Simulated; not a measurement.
ZnCdSe2: what symmetry allows forces and stress to be

```
CELL_PARAMETERS angstrom
2.08582 1.20425 6.93330
-2.08582 1.20425 6.93330
0.00000 -2.40849 6.93330
ATOMIC_POSITIONS crystal
Zn 0.50189 0.50189 0.50189
Cd 0.00766 0.00766 0.00766
Se 0.12692 0.12692 0.12692
Se 0.61353 0.61353 0.61353
```

Computed with DFT PBEsol, scalar-relativistic, plane waves, PAW.

Settings: cutoff 420 eV, Γ-centred mesh 12×12×12 on the computed 4-atom cell, Gaussian smearing of 0.05 eV; no spin polarisation.

This distorted cell has space group R3m, with 6 operations.

Problem. Without a calculation: in which directions can each atom feel a force?

Solution. A force must be left unchanged by every operation that keeps its atom in place, so it lies in the space that those operations leave fixed. Atoms that the group maps onto each other feel forces of one size.
```csv
atom,site symmetry,operations at the site,equivalent to atom,allowed force (Cartesian)
Zn1,3m,6,1,"along (0.00, 0.00, 1.00)"
Cd2,3m,6,2,"along (0.00, 0.00, 1.00)"
Se3,3m,6,3,"along (0.00, 0.00, 1.00)"
Se4,3m,6,4,"along (0.00, 0.00, 1.00)"
```

That leaves 4 independent force components of 12, tied by 1 condition that the forces sum to zero, so 3 remain. A relaxation in this cell that keeps the symmetry moves the atoms in these directions alone.

Problem. And the stress tensor?

Solution. It must be invariant under the point group, which leaves 2 independent components: yz, xz, xy vanish; xx = yy.

Problem. Do the computed values obey this?

Solution. Yes. Forces (eV/Å):
```
Zn1  0.000  0.000 -0.742
Cd2  0.000  0.000 -1.427
Se3  0.000  0.000  0.930
Se4  0.000  0.000  1.238
```

Stress (GPa, compression positive, xx yy zz yz xz xy): -3.27 -3.27 1.92 0.00 0.00 0.00. The program imposes the same operations on density, forces and stress, so this confirms the analysis and is no independent test of the calculation.

Cost: the PBEsol single point behind this (4 atoms in its input) took 66 s on one thread (processor not recorded). The command was `dft run input.yaml --threads 1 --pin off --max-ram 1331MiB --backend cpu --events-out ev --progress --plain --runs-dir out`. The program was a development build.
